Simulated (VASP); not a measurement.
A calculation with VASP 6.6.1 of TiZn3 (ASE script, structure by space group and Wyckoff sites):

Contents of run.py:

```python
from ase.calculators.vasp import Vasp
from ase.dft.bandgap import bandgap
from ase.spacegroup import crystal

atoms = crystal(
    ['Zn', 'Ti'],
    basis=[[0.5, 0.0, 0.5], [0.0, 0.0, 0.0]],
    spacegroup=221,
    setting=1,
    cellpar=[3.88083322, 3.88083322, 3.88083322, 90.0, 90.0, 90.0],
    primitive_cell=True,
)
calc = Vasp(
    directory='calc',
    xc='lda',
    pp='LDA',
    setups='minimal',
    prec='Accurate',
    encut=500,
    ediff=1e-06,
    ismear=0,
    sigma=0.05,
    lreal=False,
    lasph=True,
    nelm=80,
    algo='Normal',
    isif=2,
    lwave=False,
    lcharg=True,
    lelf=True,
    lvhar=True,
    kpts=[7, 7, 7],
    gamma=True,
)
atoms.calc = calc

print('energy (eV):', atoms.get_potential_energy())
print('free energy (eV):', atoms.get_potential_energy(force_consistent=True))
print('forces (eV/A):')
print(atoms.get_forces())
print('stress (eV/A^3, Voigt):', atoms.get_stress())
print('Fermi level (eV):', calc.get_fermi_level())
gap, top, bottom = bandgap(calc)
print('band gap (eV):', gap, 'from (spin, k, band)', top, 'to', bottom)
```

Potentials or basis: VASP PAW LDA potentials, release 64 (Zn, Ti).

Run with:

```sh
$ python run.py
```

The cell comes from a database or a generator and needn't be the stable form of this composition.

Q: Write the same calculation in another form: native input, structure from a POSCAR.

A: As run:

File INCAR:

```
PREC = Accurate ; ENCUT = 500
EDIFF = 1E-6 ; ISMEAR = 0
SIGMA = 0.05 ; LREAL = False
LASPH = True ; NELM = 60
ALGO = Normal ; ISIF = 2
LWAVE = False ; LCHARG = True
LELF = True ; LVHAR = True
NBANDS = 28
```

The input KPOINTS:

```
regular mesh
0
Gamma
  7 7 7
```

POSCAR

```
TiZn3
1.0
    3.8808332200      0.0000000000      0.0000000000
    0.0000000000      3.8808332200      0.0000000000
    0.0000000000      0.0000000000      3.8808332200
Zn Ti
3 1
Cartesian
    1.9404166100      0.0000000000      1.9404166100
    1.9404166100      1.9404166100      0.0000000000
    0.0000000000      1.9404166100      1.9404166100
    0.0000000000      0.0000000000      0.0000000000
```

Potentials or basis: VASP PAW LDA potentials, release 64 (Zn, Ti).

Command:

```sh
$ cat potpaw_LDA.64/Zn/POTCAR potpaw_LDA.64/Ti/POTCAR > POTCAR
$ mpirun -np 1 vasp_std > vasp.out
```

Both were run:

|  | ASE script, structure by space group and Wyckoff sites | native input, structure from a POSCAR |
| --- | --- | --- |
| Pressure | -6.3 GPa | -6.3 GPa |
| Band gap on the k mesh | none (metal or under the smearing width) | none (metal or under the smearing width) |

Keys that steer only the numerical path or the files written may differ.

Timing: of two timed runs behind this (LDA single point; inputs of 4 atoms), the shorter took 48 s of wall time and the longer 50 s, on one MPI rank of AMD EPYC 7R43 (Zen 3). The hosts were shared with other jobs, which can slow a run.
